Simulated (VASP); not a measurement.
# IrO2 (P4_2/mnm) in VASP: single point with PBE

Aim: the single point of IrO2 with PBE.

All numbers are computed with VASP 6.6.1; they aren't measurements. Logs are shortened: lines on timing, memory, paths and dates and some standing lists are left out, and cuts for length are marked.

### Step 1. The cell of the first run

Symmetry: P4_2/mnm, No. 136, tetragonal system. Conventional cell: a = 4.505 Å, b = 4.505 Å, c = 3.159 Å, α = 90.00°, β = 90.00°, γ = 90.00°. Ir (site symmetry mmm) has 6 O at 1.96 to 2.00 Å within 2.6 Å. O (site symmetry m2m) has 3 Ir at 1.96 to 2.00 Å and 1 O at 2.45 Å within 2.6 Å.

### Step 2. Single point, PBE

INCAR

```
SYSTEM = IrO2
PREC     = Accurate       ! precision mode
ENCUT    = 520            ! plane-wave cutoff, eV
EDIFF    = 1E-6           ! SCF threshold, eV
ISMEAR   = -1             ! smearing method
SIGMA    = 0.08           ! smearing width, eV
LREAL    = .FALSE.        ! projectors in reciprocal space
LASPH    = .TRUE.         ! aspherical terms in the spheres
NELM     = 100            ! most SCF steps
ALGO     = Normal         ! electronic algorithm
ISIF     = 2              ! what is computed and relaxed
LWAVE    = .FALSE.        ! write WAVECAR
LCHARG   = .FALSE.        ! write CHGCAR
GGA      = PE             ! functional
NBANDS   = 54             ! bands
KPAR     = 4
```

KPOINTS

```
regular mesh
0
G
  12 12 12
  0 0 0
```

POSCAR

```
IrO2
1.0
   -4.5051000000      0.0000000000      3.1586000000
    4.5051000000      0.0000000000      3.1586000000
    0.0000000000      4.5051000000     -3.1586000000
Ir O
4 8
Direct
    0.2500000000      0.7500000000      0.5000000000
    0.7500000000      0.2500000000      0.5000000000
    0.0000000000      0.0000000000      0.0000000000
    0.5000000000      0.5000000000      0.0000000000
    0.9423000000      0.7500000000      0.1923000000
    0.4423000000      0.2500000000      0.1923000000
    0.0000000000      0.6923000000      0.6923000000
    0.5000000000      0.1923000000      0.6923000000
    0.5577000000      0.7500000000      0.8077000000
    0.0577000000      0.2500000000      0.8077000000
    0.0000000000      0.3077000000      0.3077000000
    0.5000000000      0.8077000000      0.3077000000
```

Potentials or basis: VASP PAW PBE potentials, release 64 (Ir, O).

Command:

```sh
$ cat potpaw_PBE.64/Ir/POTCAR potpaw_PBE.64/O/POTCAR > POTCAR
$ mpirun -np 4 vasp_std > vasp.out
```

OUTCAR:

```text
SYSTEM = IrO2
   PREC = Accurate
   ENCUT = 520
   EDIFF = 1E-6
   ISMEAR = -1
   LREAL = .FALSE.
   LASPH = .TRUE.
   NELM = 100
   ISIF = 2
   GGA = PE

 ion  position               nearest neighbor table
   1  0.250  0.750  0.500-   5 1.96   9 1.96   8 2.00  11 2.00   7 2.00  12 2.00   2 3.16   2 3.16

   2  0.750  0.250  0.500-   6 1.96  10 1.96   7 2.00  12 2.00  11 2.00   8 2.00   1 3.16   1 3.16

   3  0.000  0.000  0.000-   7 1.96  11 1.96   9 2.00   6 2.00  10 2.00   5 2.00   4 3.16   4 3.16

   4  0.500  0.500  0.000-   8 1.96  12 1.96  10 2.00   5 2.00   6 2.00   9 2.00   3 3.16   3 3.16

   5  0.942  0.750  0.192-   1 1.96   4 2.00   3 2.00
   6  0.442  0.250  0.192-   2 1.96   3 2.00   4 2.00
   7  0.000  0.692  0.692-   3 1.96   2 2.00   1 2.00
   8  0.500  0.192  0.692-   4 1.96   1 2.00   2 2.00
   9  0.558  0.750  0.808-   1 1.96   3 2.00   4 2.00
  10  0.058  0.250  0.808-   2 1.96   4 2.00   3 2.00
  11  0.000  0.308  0.308-   3 1.96   1 2.00   2 2.00
  12  0.500  0.808  0.308-   4 1.96   2 2.00   1 2.00

  LATTYP: Found a body centered tetragonal cell.
 ALAT       =     6.3711735198
 C/A-ratio  =     0.9915284806

  Lattice vectors:

 A1 = (  -4.5051000000,   0.0000000000,   3.1586000000)
 A2 = (   4.5051000000,   0.0000000000,   3.1586000000)
 A3 = (   0.0000000000,   4.5051000000,  -3.1586000000)

Analysis of symmetry for initial positions (statically):
=====================================================================
 Subroutine PRICEL returns following result:

  LATTYP: Found a simple tetragonal cell.
 ALAT       =     4.5051000000
 C/A-ratio  =     0.7011165124

  Lattice vectors:

 A1 = (   4.5051000000,   0.0000000000,   0.0000000000)
 A2 = (   0.0000000000,   4.5051000000,   0.0000000000)
 A3 = (   0.0000000000,   0.0000000000,   3.1586000000)

   2 primitive cells build up your supercell.

 Routine SETGRP: Setting up the symmetry group for a
 body centered tetragonal supercell.

 Subroutine GETGRP returns: Found 16 space group operations
 (whereof  8 operations were pure point group operations)
 out of a pool of 16 trial point group operations.

The static configuration has the point symmetry D_2h.
 The point group associated with its full space group is D_4h.

Analysis of symmetry for dynamics (positions and initial velocities):
=====================================================================
 Subroutine PRICEL returns following result:
[... 139 lines left out ...]
   PSTRESS=    0.0 pullay stress
   NELECT =      84.0000    total number of electrons
   NUPDOWN=      -1.0000    fix difference up-down
   EMIN   =  10.00;   EMAX   =-10.00  energy-range for DOS
   EFERMI =   0.00;   METHOD = LEGACY
   ISMEAR =    -1;   SIGMA  =   0.08  broadening in eV -4-tet -1-fermi 0-gaus
   EFERMI_NEDOS =   21; number of points for ismear=-14 and -15
   IALGO  =     38    algorithm
   IMIX   =      4    mixing-type and parameters
     AMIX     =   0.40;   BMIX     =  1.00
     AMIX_MAG =   1.60;   BMIX_MAG =  1.00
  volume/ion in A,a.u.               =      10.68        72.10
  Fermi-wavevector in a.u.,A,eV,Ry     =   1.421860  2.686925 27.506696  2.021685
  Thomas-Fermi vector in A             =   2.542625
   LORBIT       =      0    0 simple, 1 ext, 2 COOP (PROOUT), +10 PAW based schemes
   GGA     = PE    functional components
   LHFCALC =     F    Hartree Fock is set to
   AEXX    =    0.0000 exact exchange contribution
   IVDW    =     0    specifies the selected vdW correction
   LEPSILON=     F    determine dielectric tensor
   LRPA    =     F    only Hartree local field effects (RPA)
 non-spin polarized calculation
  energy-cutoff  :      520.00
  volume of cell :      128.21
 maximum number of plane-waves:      3479
 NGX is ok and might be reduce to    42
   NGX = 21   NGY = 21   NGZ = 21

 number of electron      84.0000002 magnetization

 Free energy of the ion-electron system (eV)
  ---------------------------------------------------
  ext. energy  EPLUGINS =         0.00000000
  ---------------------------------------------------
  free energy    TOTEN  =       -84.51023325 eV

  energy without entropy =      -84.38602104  energy(sigma->0) =      -84.44812714

 E-fermi :   6.1793     XC(G=0): -11.9972

 val. band max:        6.1790174964   @ k =  -0.2500  -0.4167   0.0833
 cond. band min:       6.1794509658   @ k =  -0.3333   0.5000   0.3333
 fundamental gap:      0.0004334694
 Fermi energy:         6.1793409107

 k-point     1 :       0.0000    0.0000    0.0000
  band No.  band energies     occupation
      1     -15.0322      2.00000
      2     -13.8292      2.00000
      3     -13.5041      2.00000
      4     -13.5041      2.00000
      5     -13.4137      2.00000
      6     -13.4137      2.00000
[... 1357 lines left out ...]
     53      12.4459      0.00000
     54      14.8706      0.00000

 [... further k-points ...]

------------------------ aborting loop because EDIFF is reached ----------------------------------------

  FORCE on cell =-STRESS in cart. coord.  units (eV):
  Direction    XX          YY          ZZ          XY          YZ          ZX
  --------------------------------------------------------------------------------------
  -------------------------------------------------------------------------------------
  Total        5.5471199      5.5471199      7.1789602     -0.0000000      0.0000000      0.0000000
  in kB       69.3177787     69.3177787     89.7095404     -0.0000000      0.0000000      0.0000000
  external PRESSURE =      76.1150326 kB  Pullay stress =       0.0000000 kB

 VOLUME and BASIS-vectors are now :
 -----------------------------------------------------------------------------
  energy-cutoff  :      520.00
  volume of cell :      128.21
      direct lattice vectors                 reciprocal lattice vectors
    -4.505100000  0.000000000  3.158600000    -0.110985328  0.110985328  0.158297980
     4.505100000  0.000000000  3.158600000     0.110985328  0.110985328  0.158297980
     0.000000000  4.505100000 -3.158600000     0.000000000  0.221970655  0.000000000

 POSITION                                       TOTAL-FORCE (eV/Angst)
 -----------------------------------------------------------------------------------
      2.25255      2.25255      1.57930         0.000000      0.000000     -0.000000
     -2.25255      2.25255      1.57930        -0.000000      0.000000      0.000000
      0.00000      0.00000      0.00000        -0.000000      0.000000     -0.000000
      0.00000      0.00000      3.15860         0.000000      0.000000      0.000000
     -0.86633      0.86633      4.73790         0.066835     -0.066835     -0.000000
     -0.86633      0.86633      1.57930         0.066835     -0.066835     -0.000000
      3.11888      3.11888      0.00000        -0.066835     -0.066835     -0.000000
     -1.38622      3.11888      0.00000        -0.066835     -0.066835     -0.000000
      0.86633      3.63877      1.57930        -0.066835      0.066835     -0.000000
      0.86633      3.63877     -1.57930        -0.066835      0.066835     -0.000000
      1.38622      1.38622      0.00000         0.066835      0.066835     -0.000000
      1.38622      1.38622      3.15860         0.066835      0.066835     -0.000000
 -----------------------------------------------------------------------------------
    total drift:                               -0.000000      0.000000     -0.000000

  FREE ENERGIE OF THE ION-ELECTRON SYSTEM (eV)
  ---------------------------------------------------
  free  energy   TOTEN  =       -84.5102332470 eV

  energy  without entropy=      -84.3860210412  energy(sigma->0) =      -84.44812714
```

OSZICAR:

```text
N       E                     dE             d eps       ncg     rms          rms(c)
DAV:   1     0.992811370571E+03    0.99281E+03   -0.41345E+04 17612   0.156E+03
DAV:   2     0.216854280146E+02   -0.97113E+03   -0.92468E+03 17886   0.457E+02
DAV:   3    -0.952092942447E+02   -0.11689E+03   -0.11142E+03 22762   0.168E+02
DAV:   4    -0.100239597205E+03   -0.50303E+01   -0.49778E+01 21114   0.350E+01
DAV:   5    -0.100383197608E+03   -0.14360E+00   -0.14346E+00 22392   0.569E+00    0.679E+01
DAV:   6    -0.859884501882E+02    0.14395E+02   -0.73439E+01 25896   0.588E+01    0.301E+01
DAV:   7    -0.847220455159E+02    0.12664E+01   -0.93333E+00 26546   0.288E+01    0.215E+01
DAV:   8    -0.845260588730E+02    0.19599E+00   -0.11669E+00 26024   0.892E+00    0.123E+00
DAV:   9    -0.845143528234E+02    0.11706E-01   -0.84461E-02 19210   0.158E+00    0.585E-01
DAV:  10    -0.845105826717E+02    0.37702E-02   -0.15530E-02 23094   0.918E-01    0.571E-01
DAV:  11    -0.845102370149E+02    0.34566E-03   -0.26638E-03 21952   0.243E-01    0.115E-01
DAV:  12    -0.845102360190E+02    0.99590E-06   -0.24627E-04 21608   0.928E-02    0.286E-02
DAV:  13    -0.845102340702E+02    0.19488E-05   -0.15074E-05 26206   0.298E-02    0.880E-03
DAV:  14    -0.845102332470E+02    0.82322E-06   -0.37403E-06 16092   0.105E-02
   1 F= -.84510233E+02 E0= -.84448127E+02  d E =-.124212E+00
```

stdout:

```text
POSCAR found type information on POSCAR IrO
 POSCAR found :  2 types and      12 ions
 scaLAPACK will be used
 LDA part: xc-table for (Slater+PW92), standard interpolation
 POSCAR, INCAR and KPOINTS ok, starting setup
 FFT: planning ... GRIDC
 FFT: planning ... GRID_SOFT
 FFT: planning ... GRID
 WAVECAR not read
 entering main loop
```

It took 4.8 min on 4 MPI ranks of Intel Xeon Platinum 8488C (Sapphire Rapids), shared host; peak memory 0.82 GiB.

What came out:

```
Free energy            : -84.5102 eV
Pressure               : 7.6 GPa
Largest force          : 0.095 eV/Å
Band gap on the k mesh : zero (bands 42 and 43 overlap by 1.16 eV)
```

Forces in eV/Å, atoms in the order of the input:
```
Ir   0.000  0.000  0.000
Ir   0.000  0.000  0.000
Ir   0.000  0.000  0.000
Ir   0.000  0.000  0.000
O    0.067 -0.067  0.000
O    0.067 -0.067  0.000
O   -0.067 -0.067  0.000
O   -0.067 -0.067  0.000
O   -0.067  0.067  0.000
O   -0.067  0.067  0.000
O    0.067  0.067  0.000
O    0.067  0.067  0.000
```

Stress tensor (GPa, compression positive):
```
6.93 0.00 0.00
0.00 6.93 0.00
0.00 0.00 8.97
```

Levels at points of the mesh, in eV from the Fermi level:
| k point | band 40 | band 41 | band 42 | band 43 | band 44 | band 45 |
| --- | --- | --- | --- | --- | --- | --- |
| (0.00, 0.00, 0.00) | -1.21 | -1.21 | -0.50 | -0.50 | 0.76 | 1.24 |
| (0.50, 0.00, 0.00) | -0.82 | -0.38 | -0.38 | 0.19 | 0.19 | 1.92 |
| (0.50, 0.50, 0.00) | -1.28 | -0.30 | -0.30 | 0.53 | 0.53 | 1.14 |
| (0.50, 0.50, 0.50) | -0.69 | 0.21 | 0.21 | 0.25 | 0.25 | 2.30 |

Caveat: the cell stands under pressure; spin-orbit coupling is left out, which moves the levels of the heavy elements.
